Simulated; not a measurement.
**PtS: the effect of Hubbard term**

PtS:

```
Pt S
1.0
     3.49446    0.00000    0.00000
     0.00000    3.49446    0.00000
     0.00000    0.00000    6.11629
Pt S
2 2
Direct
  0.00000 0.50000 0.00000
  0.50000 0.00000 0.50000
  0.00000 0.00000 0.25000
  0.00000 0.00000 0.75000
```

The cell comes from a database or a generator and needn't be the stable form of this composition.

Alike in all runs:

* Program: an electronic-structure code
* Task: density of states
* Functional: PBEsol
* Potentials or basis: all-electron LAPW, scalar-relativistic
* Cutoff: 281 eV
* Density cutoff: 1124 eV
* Basis error allowed: 0.002 eV/atom
* k mesh: 8 × 8 × 5
* Occupations: fermi-dirac, width 0.05 eV
* Spin: no spin polarisation

Question: One run gave: gap on the mesh 1.24 eV; pressure -1.4 GPa. Which Hubbard term did it use?
A. Pt d U = 6 eV
B. Pt d U = 2 eV
C. Pt d U = 4 eV
D. Pt d U = 8 eV
E. none

Answer: C.

```csv
Hubbard term,gap on the mesh (eV),pressure (GPa)
none,0.45,-3.0
Pt d U = 2 eV,0.89,-2.3
Pt d U = 4 eV,1.24,-1.4
Pt d U = 6 eV,1.40,-0.5
Pt d U = 8 eV,1.51,0.4
```

Caveats: spin-orbit coupling is left out, which moves the levels of the heavy elements; an odd mesh through Γ misses points on the zone boundary, where band edges often lie; U is the effective U less J, on atomic orbitals that reach past the spheres (some runs).

A gap of «none» marks a metal or a gap under the smearing width.

Not every run made on this cell is shown here.

Run times: 5 timed runs behind this (inputs of 4 atoms) took 53 to 75 s of wall time each (median 73 s), on 2 threads of Intel Xeon at 2.5 GHz (Skylake/Cascade Lake). Launch command: `dft run input.yaml --threads 2 --pin off --max-ram 8192MiB --backend cpu --events-out ev --progress --plain --runs-dir out`. The hosts were shared, and the program was a development build.
